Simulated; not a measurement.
Geometry optimisation: input, command and trajectory.

```yaml
crystal:
  lattice:
    - [-4.2511892966, 0.0, -5.2149190201]
    - [5.128220385, 5.2112696573, -0.0073855488]
    - [5.128220385, -5.2112696573, -0.0073855488]
  atoms:
    - { symbol: Ni, position: [0.2039196763, 0.4503508485, 0.5013342543], spin: 2.0 }
    - { symbol: Zr, position: [0.2111830399, 0.9450870077, 0.986624763] }
    - { symbol: Zr, position: [0.7128849556, 0.4890247873, 0.9430609658] }
    - { symbol: Zr, position: [0.7139340669, 0.9872482117, 0.4468850146] }
    - { symbol: Zr, position: [0.29219196, 0.0137305073, 0.552502658] }
    - { symbol: Zr, position: [0.2867876867, 0.5125428698, 0.0642548305] }
    - { symbol: Zr, position: [0.7945606416, 0.061179135, 0.01720327] }
    - { symbol: Zr, position: [0.7873407336, 0.552105828, 0.5096834509] }
    - { symbol: O, position: [0.1528340067, 0.6888215784, 0.5173896205] }
    - { symbol: O, position: [0.150551579, 0.1949102732, 0.0136617266] }
    - { symbol: O, position: [0.6543355398, 0.026795505, 0.6948404902] }
    - { symbol: O, position: [0.6475754992, 0.5237290416, 0.1905948944] }
    - { symbol: O, position: [0.9793306721, 0.3922438677, 0.1304870714] }
    - { symbol: O, position: [0.9805081121, 0.8893092388, 0.6303332616] }
    - { symbol: O, position: [0.5297559343, 0.3597321207, 0.6092934498] }
    - { symbol: O, position: [0.5243210419, 0.8620910329, 0.1089189571] }
    - { symbol: O, position: [0.4777015946, 0.13461063, 0.8930547929] }
    - { symbol: O, position: [0.47783842, 0.6337808099, 0.3969723776] }
    - { symbol: O, position: [0.0291045675, 0.1149669963, 0.3657401246] }
    - { symbol: O, position: [0.0244850126, 0.6106283321, 0.8630998945] }
    - { symbol: O, position: [0.341539313, 0.4692660408, 0.7933937966] }
    - { symbol: O, position: [0.350954229, 0.9791551134, 0.3033016441] }
    - { symbol: O, position: [0.8473378232, 0.8065466771, 0.9771657945] }
    - { symbol: O, position: [0.8489807684, 0.3036757247, 0.4787571562] }
  host:
    lattice:
      - [5.128220385, 0.0, -0.0073855488]
      - [0.0, 5.2112696573, 0.0]
      - [-0.8770310884, 0.0, 5.2223045689]
    atoms:
      - { symbol: Zr, position: [0.7228105562, 0.956759471, 0.7906139656] }
      - { symbol: Zr, position: [0.7228105562, 0.543240529, 0.2906139656] }
      - { symbol: Zr, position: [0.2771894438, 0.456759471, 0.7093860344] }
      - { symbol: Zr, position: [0.2771894438, 0.043240529, 0.2093860344] }
      - { symbol: O, position: [0.0700315847, 0.1634255215, 0.8412436005] }
      - { symbol: O, position: [0.0700315847, 0.3365744785, 0.3412436005] }
      - { symbol: O, position: [0.5513872823, 0.2577276876, 0.0203395976] }
      - { symbol: O, position: [0.4486127177, 0.7577276876, 0.4796604024] }
      - { symbol: O, position: [0.5513872823, 0.2422723124, 0.5203395976] }
      - { symbol: O, position: [0.4486127177, 0.7422723124, 0.9796604024] }
      - { symbol: O, position: [0.9299684153, 0.6634255215, 0.6587563995] }
      - { symbol: O, position: [0.9299684153, 0.8365744785, 0.1587563995] }
total_charge: -1
basis:
  ecutwfc: 420
  xc_grid: 2
kpoints:
  mp_grid: { grid: [2, 2, 2], shift: [0.5, 0.5, 0.5] }
hamiltonian:
  xc: pbesol
scf:
  occupations: { method: gaussian, width: 0.01 }
output:
  forces: true
  stress: false
  eigenvalues: true
  populations: true
  charged_corrections:
    defect_position: [0.20938603, 0.44447803, 0.48771856]
    epsilon: [[23.2166, 0.0, 1.1987], [0.0, 21.3868, 0.0], [1.1987, 0.0, 17.0429]]
  write_density: true
  write_potential: true
  elf: true
  volumetric_format: npy
magnetization:
  spin_polarized: true
relax:
  adjacent_minimum: "off"
  f_tol: 0.025
  max_steps: 45
```

```bash
dft run input.yaml --threads 4 --pin off --max-ram 10240MiB --backend cpu --events-out ev --progress --plain --runs-dir out
```

Computed with an electronic-structure code, DFT PBEsol, scalar-relativistic, plane waves, PAW.

The cell holds a point defect: Ni on a Zr site (e), charge −1.

Of 15 frames 8 are shown, positions in Å and forces in eV/Å; the SCF threshold varies from step to step.

```xyz
24
Lattice="-4.2512 0.0000 -5.2149 5.1282 5.2113 -0.0074 5.1282 -5.2113 -0.0074" Properties=species:S:1:pos:R:3:forces:R:3 pbc="T T T" step=1 free_energy_over_end_meV_per_atom=23.83
Ni    4.0136   -0.2657   -1.0705    0.1237    0.0180    0.3959
Zr    9.0085   -0.2165   -1.1156    0.1548   -0.0157    0.0882
Zr    4.3134   -2.3661   -3.7282    0.0604    0.4880    0.8311
Zr    4.3195    2.8160   -3.7337    0.0776    0.1290   -0.2303
Zr    1.6616   -2.8077   -1.5279    0.0592    0.0311    0.0559
Zr    1.7388    2.3361   -1.4998   -0.6532    0.3217   -0.3603
Zr   -2.9759    0.2292   -4.1441   -0.1290   -0.0827   -0.1445
Zr    2.0980    0.2211   -4.1138   -0.2356   -0.1530    0.0571
O     5.5360    0.8934   -0.8059    0.3141    0.1709    0.0871
O     0.4296    0.9445   -0.7867   -0.0960   -0.3347    0.0685
O     0.9190   -3.4814   -3.4176    0.0668   -0.1811   -0.0628
O     0.9102    1.7361   -3.3823   -0.1083   -0.0483   -0.0324
O    -1.4826    1.3641   -5.1110    0.0704    0.2706    0.3417
O     3.6247    1.3496   -5.1245    0.2105   -0.0711   -0.1126
O     2.7173   -1.3005   -2.7698   -0.1741   -0.3271   -0.3994
O     2.7506    3.9250   -2.7415    0.0661    0.1749    0.0187
O     3.2393   -3.9525   -2.4988   -0.0022   -0.1571   -0.0768
O     3.2545    1.2341   -2.4995   -0.2384    0.1715   -0.2273
O     2.3414   -1.3068   -0.1553   -0.1581    0.0340    0.2868
O     7.4535   -1.3157   -0.1386    0.1760   -0.0452   -0.1228
O     5.0232   -1.6891   -1.7904    0.5997   -0.5635   -0.3984
O     5.0847    3.5221   -1.8397   -0.1299    0.1036    0.0964
O     5.5451   -0.8891   -4.4320   -0.0278    0.0806   -0.2661
O     0.4033   -0.9124   -4.4331   -0.0264   -0.0143    0.1067
24
Lattice="-4.2512 0.0000 -5.2149 5.1282 5.2113 -0.0074 5.1282 -5.2113 -0.0074" Properties=species:S:1:pos:R:3:forces:R:3 pbc="T T T" step=3 free_energy_over_end_meV_per_atom=18.32
Ni    4.0299   -0.2609   -1.0410   -0.0321    0.1749    0.3191
Zr    9.0174   -0.2266   -1.1232   -0.0507    0.0206    0.0272
Zr    4.3139   -2.3233   -3.6914    0.0045   -0.0065   -0.0391
Zr    4.3223    2.8101   -3.7361   -0.0736   -0.0752    0.0191
Zr    1.6693   -2.8136   -1.5257    0.1031    0.0277   -0.0533
Zr    1.7030    2.3564   -1.5144   -0.1204    0.0658    0.0053
Zr   -2.9691    0.2305   -4.1536    0.0413    0.0853   -0.0258
Zr    2.0877    0.2191   -4.1140    0.0918    0.0824    0.0732
O     5.5592    0.8984   -0.7919   -0.1047   -0.0949   -0.0040
O     0.4492    0.9037   -0.8029    0.0608    0.0188   -0.0040
O     0.9107   -3.5085   -3.4126   -0.0269   -0.0202   -0.0040
O     0.8805    1.7262   -3.3899    0.0133   -0.0227   -0.0240
O    -1.4913    1.4187   -5.0842    0.0166   -0.0480    0.0236
O     3.6517    1.3412   -5.1324    0.0118    0.0576    0.0168
O     2.6764   -1.3319   -2.7976    0.0102   -0.0734    0.0111
O     2.7607    3.9374   -2.7467    0.0093   -0.0238   -0.0212
O     3.2416   -3.9595   -2.4985   -0.0374    0.0263    0.0187
O     3.2166    1.2429   -2.5132   -0.0035   -0.0460   -0.1035
O     2.3394   -1.3117   -0.1362    0.0582    0.0355   -0.0388
O     7.4604   -1.3027   -0.1484   -0.0220    0.0710   -0.0015
O     5.0647   -1.6837   -1.8054    0.1199   -0.1664   -0.0457
O     5.0797    3.5014   -1.8325    0.0226   -0.0607   -0.0322
O     5.5522   -0.8821   -4.4544   -0.0601   -0.0579    0.0201
O     0.4012   -0.9142   -4.4138   -0.0316    0.0301   -0.1370
24
Lattice="-4.2512 0.0000 -5.2149 5.1282 5.2113 -0.0074 5.1282 -5.2113 -0.0074" Properties=species:S:1:pos:R:3:forces:R:3 pbc="T T T" step=5 free_energy_over_end_meV_per_atom=17.60
Ni    4.0296   -0.2500   -0.9949    0.0441    0.0523    0.0365
Zr    9.0184   -0.2281   -1.1254   -0.0084   -0.0093    0.0013
Zr    4.3157   -2.3204   -3.6910    0.0013   -0.0066   -0.0253
Zr    4.3186    2.8053   -3.7348   -0.0181   -0.0156    0.0165
Zr    1.6755   -2.8114   -1.5290    0.0513    0.0786   -0.0445
Zr    1.6934    2.3634   -1.5183   -0.0224    0.0226   -0.0209
Zr   -2.9663    0.2336   -4.1567   -0.0094    0.0146   -0.0023
Zr    2.0967    0.2208   -4.1075    0.0528    0.0007    0.0410
O     5.5564    0.8943   -0.7888   -0.0544   -0.0269    0.0091
O     0.4548    0.9004   -0.8061    0.0074   -0.0126    0.0086
O     0.9050   -3.5155   -3.4116    0.0114   -0.0267    0.0001
O     0.8797    1.7245   -3.3963   -0.0181    0.0126    0.0119
O    -1.4880    1.4206   -5.0852    0.0280   -0.0197   -0.0106
O     3.6513    1.3508   -5.1347    0.0082   -0.0175   -0.0256
O     2.6705   -1.3474   -2.8094   -0.0298   -0.0262   -0.0034
O     2.7614    3.9352   -2.7535   -0.0043    0.0149    0.0022
O     3.2385   -3.9608   -2.4978   -0.0076   -0.0174   -0.0048
O     3.2112    1.2412   -2.5217   -0.0043    0.0023   -0.0306
O     2.3536   -1.2993   -0.1460   -0.0175   -0.0231    0.0074
O     7.4585   -1.2919   -0.1536   -0.0085    0.0009   -0.0126
O     5.0637   -1.6937   -1.8016   -0.0066   -0.0018    0.0348
O     5.0777    3.4919   -1.8307   -0.0025    0.0018    0.0005
O     5.5503   -0.8838   -4.4557    0.0026    0.0056    0.0013
O     0.4014   -0.9120   -4.4100    0.0047   -0.0035    0.0094
24
Lattice="-4.2512 0.0000 -5.2149 5.1282 5.2113 -0.0074 5.1282 -5.2113 -0.0074" Properties=species:S:1:pos:R:3:forces:R:3 pbc="T T T" step=7 free_energy_over_end_meV_per_atom=10.94
Ni    4.0936   -0.1775   -0.8760   -0.3634    0.1549    0.9526
Zr    9.0111   -0.2355   -1.1372    0.0318    0.0728    0.0456
Zr    4.3043   -2.3269   -3.7099    0.1772    0.0633    0.3042
Zr    4.3165    2.7916   -3.7240    0.0686   -0.1797   -0.0155
Zr    1.7282   -2.7558   -1.5602   -0.3875   -0.6303   -0.0820
Zr    1.6670    2.3743   -1.5371   -0.2337    0.1390    0.0621
Zr   -2.9693    0.2274   -4.1681   -0.1096    0.0905    0.0955
Zr    2.1286    0.2255   -4.0920   -0.1822    0.0777   -0.2650
O     5.5623    0.9116   -0.7615    0.1468   -0.5030   -0.1183
O     0.4670    0.8800   -0.8170   -0.0146   -0.0260   -0.0112
O     0.8965   -3.5393   -3.4128   -0.0909    0.1308   -0.1013
O     0.8707    1.7407   -3.3978    0.1458   -0.0702    0.0796
O    -1.4503    1.3917   -5.1269    0.0572    0.0310    0.0145
O     3.6684    1.3502   -5.1692   -0.1023    0.0676    0.1287
O     2.6172   -1.4079   -2.8749    0.0282    0.1496   -0.0533
O     2.7477    3.9349   -2.7502    0.1170   -0.0706   -0.1253
O     3.2461   -3.9753   -2.5266    0.0186    0.0211   -0.0174
O     3.2039    1.2485   -2.5540    0.1332   -0.0850    0.1654
O     2.3594   -1.3036   -0.1364    0.5087    0.1881   -0.2839
O     7.4461   -1.2949   -0.1719    0.0648   -0.0453    0.0990
O     5.0093   -1.6929   -1.7639    0.1234    0.0149   -0.1734
O     5.0686    3.4648   -1.8117    0.0280    0.0162   -0.0882
O     5.5285   -0.8727   -4.4440    0.0506    0.0205   -0.1149
O     0.4059   -0.8914   -4.3368   -0.2157    0.3719   -0.4975
24
Lattice="-4.2512 0.0000 -5.2149 5.1282 5.2113 -0.0074 5.1282 -5.2113 -0.0074" Properties=species:S:1:pos:R:3:forces:R:3 pbc="T T T" step=9 free_energy_over_end_meV_per_atom=4.34
Ni    4.0663   -0.1886   -0.8039   -0.5635    0.2197    0.2363
Zr    9.0228   -0.2391   -1.1424   -0.0007    0.1227    0.1226
Zr    4.3170   -2.3053   -3.6824    0.1305   -0.0091    0.2118
Zr    4.3134    2.7818   -3.7338   -0.1373   -0.2583   -0.0545
Zr    1.7003   -2.7951   -1.5736   -0.1704   -0.3445    0.1037
Zr    1.6700    2.3897   -1.5288   -0.1879    0.0166    0.0060
Zr   -2.9571    0.2322   -4.1719   -0.0314    0.0547   -0.0846
Zr    2.1195    0.2159   -4.0829    0.0055    0.2797   -0.2441
O     5.5632    0.8679   -0.7800    0.1667   -0.2539    0.0725
O     0.4694    0.8905   -0.8196   -0.0077   -0.0868    0.0400
O     0.8924   -3.5415   -3.4314   -0.0240    0.1212   -0.0189
O     0.8778    1.7451   -3.3927    0.0518   -0.0275    0.0438
O    -1.4431    1.4143   -5.1122   -0.0652   -0.0288    0.0585
O     3.6448    1.3528   -5.1658    0.0022    0.0625    0.1167
O     2.6048   -1.4129   -2.8780   -0.0355    0.0101   -0.1085
O     2.7596    3.9301   -2.7727    0.0314   -0.0258   -0.0712
O     3.2480   -3.9817   -2.5231   -0.0662    0.0399   -0.0162
O     3.2014    1.2462   -2.5410    0.1101   -0.0401    0.0470
O     2.3977   -1.2841   -0.1931    0.4443    0.1795   -0.0192
O     7.4619   -1.2842   -0.1690    0.0328   -0.0344    0.0669
O     5.0109   -1.6773   -1.7463    0.1689   -0.2008   -0.2988
O     5.0631    3.4567   -1.8185    0.0808   -0.0260   -0.0984
O     5.5458   -0.8734   -4.4534    0.1041    0.0392   -0.0839
O     0.3774   -0.8722   -4.3440   -0.0392    0.1903   -0.0277
24
Lattice="-4.2512 0.0000 -5.2149 5.1282 5.2113 -0.0074 5.1282 -5.2113 -0.0074" Properties=species:S:1:pos:R:3:forces:R:3 pbc="T T T" step=11 free_energy_over_end_meV_per_atom=0.98
Ni    4.0083   -0.1272   -0.8088   -0.1531    0.1173    0.1727
Zr    9.0370   -0.2535   -1.1419   -0.0434    0.0580    0.0385
Zr    4.3289   -2.2933   -3.6579   -0.0511    0.0328    0.0454
Zr    4.3288    2.7886   -3.7496   -0.0559   -0.0584    0.0102
Zr    1.6789   -2.8309   -1.5606    0.0955    0.0996   -0.0344
Zr    1.6515    2.3921   -1.5154    0.0150    0.0202    0.0325
Zr   -2.9533    0.2276   -4.1679    0.0111    0.0527   -0.0242
Zr    2.1124    0.2241   -4.0833    0.1029   -0.1057    0.0342
O     5.5549    0.8799   -0.7634    0.1139    0.1081   -0.0870
O     0.4462    0.9119   -0.7841    0.0050   -0.0004   -0.0335
O     0.8789   -3.5587   -3.4173   -0.0328    0.0014   -0.0399
O     0.8765    1.7133   -3.3586    0.0671    0.0008   -0.0419
O    -1.4716    1.4340   -5.0818   -0.0311   -0.0017    0.0648
O     3.6335    1.3601   -5.1318    0.0069    0.0244    0.0410
O     2.5776   -1.4428   -2.9190    0.0112   -0.0109   -0.0333
O     2.7695    3.8985   -2.7906    0.0520   -0.0245   -0.0511
O     3.2268   -3.9958   -2.4996    0.0342    0.0115    0.0103
O     3.2191    1.1885   -2.4756   -0.0063   -0.0071   -0.0006
O     2.4501   -1.2549   -0.2316   -0.0912   -0.0263   -0.0177
O     7.4852   -1.2714   -0.1727   -0.0136    0.0263   -0.0217
O     5.0382   -1.6555   -1.7892    0.0796   -0.2088   -0.0736
O     5.1000    3.4916   -1.8687   -0.0678    0.0017    0.0033
O     5.5992   -0.9232   -4.4934   -0.0500   -0.0395    0.0155
O     0.3508   -0.8353   -4.3975    0.0023   -0.0719   -0.0092
24
Lattice="-4.2512 0.0000 -5.2149 5.1282 5.2113 -0.0074 5.1282 -5.2113 -0.0074" Properties=species:S:1:pos:R:3:forces:R:3 pbc="T T T" step=13 free_energy_over_end_meV_per_atom=0.16
Ni    3.9854   -0.0787   -0.8025   -0.0394    0.0254   -0.0672
Zr    9.0297   -0.2494   -1.1391    0.0106   -0.0008   -0.0021
Zr    4.3410   -2.2992   -3.6490   -0.0112   -0.0122    0.0029
Zr    4.3247    2.7959   -3.7506    0.0786    0.0468   -0.0348
Zr    1.6846   -2.8114   -1.5581   -0.0306   -0.0152    0.0164
Zr    1.6551    2.3812   -1.5156    0.0115    0.0111    0.0481
Zr   -2.9674    0.2319   -4.1595   -0.0045    0.0015   -0.0161
Zr    2.1235    0.2072   -4.0921   -0.0060   -0.0227   -0.0102
O     5.5641    0.8984   -0.7752    0.0480    0.0483    0.0103
O     0.4487    0.9016   -0.7887   -0.0001   -0.0306    0.0139
O     0.8761   -3.5449   -3.4252    0.0050   -0.0006    0.0032
O     0.9107    1.7038   -3.3758   -0.0264    0.0497   -0.0050
O    -1.4860    1.4457   -5.0597    0.0526   -0.0846    0.0097
O     3.6333    1.3668   -5.1170    0.0176   -0.0031   -0.0043
O     2.5808   -1.4499   -2.9283    0.0219   -0.0329   -0.0007
O     2.7702    3.8897   -2.7951    0.0022    0.0013   -0.0093
O     3.2246   -3.9972   -2.4887   -0.0065    0.0143   -0.0186
O     3.2381    1.1429   -2.4374   -0.0453   -0.0024    0.0088
O     2.4272   -1.2419   -0.2311   -0.0493   -0.0192    0.0007
O     7.4790   -1.2678   -0.1807    0.0163    0.0057   -0.0180
O     5.0571   -1.7038   -1.7966   -0.0668    0.0381    0.0301
O     5.0962    3.5021   -1.8749   -0.0269   -0.0072    0.0009
O     5.5849   -0.9186   -4.4864    0.0104    0.0049    0.0182
O     0.3457   -0.8370   -4.4332    0.0381   -0.0153    0.0230
24
Lattice="-4.2512 0.0000 -5.2149 5.1282 5.2113 -0.0074 5.1282 -5.2113 -0.0074" Properties=species:S:1:pos:R:3:forces:R:3 pbc="T T T" step=15 free_energy_over_end_meV_per_atom=0.00
Ni    3.9806   -0.0623   -0.8159   -0.0122   -0.0119    0.0119
Zr    9.0307   -0.2503   -1.1387    0.0007    0.0051   -0.0008
Zr    4.3410   -2.3027   -3.6470    0.0031    0.0024    0.0036
Zr    4.3381    2.8113   -3.7624    0.0019   -0.0040   -0.0057
Zr    1.6834   -2.8108   -1.5550   -0.0009   -0.0012    0.0062
Zr    1.6537    2.3808   -1.5101    0.0067   -0.0017    0.0047
Zr   -2.9702    0.2290   -4.1563    0.0039   -0.0080   -0.0063
Zr    2.1266    0.2073   -4.0906    0.0056    0.0020    0.0116
O     5.5662    0.9109   -0.7744    0.0118    0.0098   -0.0007
O     0.4496    0.8990   -0.7859   -0.0012   -0.0024    0.0023
O     0.8748   -3.5448   -3.4257    0.0028    0.0007   -0.0014
O     0.9163    1.7079   -3.3743   -0.0012    0.0042    0.0012
O    -1.4811    1.4374   -5.0530    0.0027   -0.0094   -0.0031
O     3.6375    1.3671   -5.1094   -0.0004   -0.0017    0.0019
O     2.5782   -1.4571   -2.9365    0.0055   -0.0022    0.0003
O     2.7734    3.8845   -2.7987   -0.0018   -0.0023    0.0022
O     3.2217   -3.9992   -2.4856    0.0007    0.0013   -0.0009
O     3.2308    1.1227   -2.4170   -0.0104    0.0049   -0.0115
O     2.4174   -1.2431   -0.2330   -0.0020    0.0055   -0.0018
O     7.4800   -1.2681   -0.1848   -0.0018   -0.0038   -0.0040
O     5.0501   -1.7058   -1.7938   -0.0074    0.0058    0.0077
O     5.0953    3.5051   -1.8807    0.0007   -0.0010    0.0007
O     5.5827   -0.9195   -4.4837   -0.0003    0.0004    0.0005
O     0.3505   -0.8318   -4.4479   -0.0065    0.0078   -0.0186
```

Time: 2.1 min on 4 threads of Intel(R) Xeon(R) 6975P-C (Granite Rapids), on a shared host, peak memory 1.2 GiB.